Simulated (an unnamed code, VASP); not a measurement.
## Al2Ru: VASP beside the unnamed code

The input INCAR:

```
PREC = Accurate
ENCUT = 520
EDIFF = 1E-6
ISMEAR = 0
SIGMA = 0.01
LREAL = F
LASPH = T
NELM = 100
ALGO = Normal
ISIF = 2
LWAVE = F
LCHARG = F
GGA = PS
NBANDS = 29
```

KPOINTS

```
Automatic mesh
0
Gamma
  2 2 2
```

File POSCAR:

```
Al2Ru
1.0
    0.0529171655      3.9973273993      4.2901603360
    2.4116476635      0.0228694021      4.2977297097
    2.3629294666      3.9769337790      0.0468751789
Al Ru
4 2
Direct
    0.0890265550      0.4259200438      0.0860103818
    0.4478321140      0.0624033042      0.3702542786
    0.1895570851      0.8171346838      0.1546400665
    0.7781889778      0.1697987011      0.8929503318
    0.7401826596      0.7465081934      0.7642399612
    0.5098601743      0.4707150283      0.4832243085
```

Input for the unnamed code:

```yaml
crystal:
  lattice:
    - [0.0529171655, 3.9973273993, 4.290160336]
    - [2.4116476635, 0.0228694021, 4.2977297097]
    - [2.3629294666, 3.976933779, 0.0468751789]
  atoms:
    - { symbol: Al, position: [0.089026555, 0.4259200438, 0.0860103818] }
    - { symbol: Al, position: [0.447832114, 0.0624033042, 0.3702542786] }
    - { symbol: Al, position: [0.1895570851, 0.8171346838, 0.1546400665] }
    - { symbol: Al, position: [0.7781889778, 0.1697987011, 0.8929503318] }
    - { symbol: Ru, position: [0.7401826596, 0.7465081934, 0.7642399612] }
    - { symbol: Ru, position: [0.5098601743, 0.4707150283, 0.4832243085] }
basis:
  ecutwfc: 420
kpoints:
  mp_grid: { grid: [2, 2, 2] }
hamiltonian:
  xc: pbesol
scf:
  occupations: { method: gaussian, width: 0.01 }
output:
  forces: true
  stress: true
  eigenvalues: true
```

Change from the starting cell: kmesh displaced: [2, 2, 2] Gamma-centred.

Alike in both runs: task single point; functional PBEsol; k mesh 2 × 2 × 2; occupations gaussian, width 0.01 eV; no spin polarisation.

|  | VASP | unnamed code |
| --- | --- | --- |
| version | VASP 6.6.1 | unnamed code |
| potentials or method | VASP PAW PBE potentials, release 64 (Al, Ru_pv) | scalar-relativistic, plane waves, PAW |
| plane-wave cutoff (eV) | 520 | 420 |
| valence electrons in the cell | 40 | 44 |

VASP gave:

```
gap on the k mesh at the Fermi level (eV)       : 0.07
least direct gap on the mesh (eV)               : 0.89
pressure (GPa)                                  : 11.7
largest component of the traceless stress (GPa) : 11.26
rms of the force components (eV/Å)              : 2.257
```

Q: What did the unnamed code give for the same quantities?

A: gap on the k mesh at the Fermi level (eV): 0.07; least direct gap on the mesh (eV): 0.89; pressure (GPa): 11.6; largest component of the traceless stress (GPa): 11.19; rms of the force components (eV/Å): 2.246.

Atom by atom the forces differ by 0.011 eV/Å (rms over components). The two sets of potentials don't hold the same shells in valence.

Caveats: the k mesh is coarse (spacing up to 0.87 Å⁻¹), so the values aren't converged; the PAW data sets were made with another functional, which shifts forces and pressure a little (VASP).

Run times:

|  | VASP | unnamed code |
| --- | --- | --- |
| wall time | not given | 3 s |
| run on | 1 core | 1 thread |
| processor | AMD EPYC 9R45 (Zen 5) | Intel Xeon at 2.5 GHz (Skylake/Cascade Lake) |
| launch command | `mpirun -np 1 vasp_std > vasp.out` | `dft run input.yaml --threads 1 --pin off --max-ram 2560MiB --backend cpu --events-out ev --progress --plain --runs-dir out` |

Each run was timed once on a shared host, so it is rough. A time includes anything else that the run computed. The unnamed code was a development build. These times show the scale of the cost.
